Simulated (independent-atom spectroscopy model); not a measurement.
# InRhO₃: microprobe k-ratios

Material: InRhO₃, density 7.64 g/cm³ (from a DFT-relaxed cell). Simulated microprobe data: single-scattering Monte Carlo (8000 tracks, Dirac elastic cross sections, Joy-Luo stopping), k-ratios against notional pure-element standards, absorption on the way out, no fluorescence or Coster-Kronig feeding. H to Be give no line. Absorption of lines under 1 keV comes from tables that are poor there, so their k-ratios are uncertain by tens of per cent; lines near an edge of the matrix are ill-defined too.

Input settings:

```yaml
task: "epma"
elements: ["In", "Rh", "O"]
counts: [1, 1, 3]
density: 7.64   # g/cm^3
beam_energy: 10.0   # keV
take_off_angle: 52.5   # deg
```

Beam 10 keV at normal incidence, take-off angle 52.5°.

```
 line  mass share (%)  k-ratio  k / mass fraction  escaping fraction  mean depth (nm)
In Lα            43.2    0.374               0.87               0.92               96
Rh Lα            38.7    0.360               0.93               0.94              100
 O Kα            18.1   0.0807               0.45               0.29              130
```

Run: 0.45 s of CPU time on 1 thread of Intel(R) Xeon(R) Processor @ 2.60GHz (shared host), peak memory 0.87 GiB. The time includes the standards where they had not yet been cached.
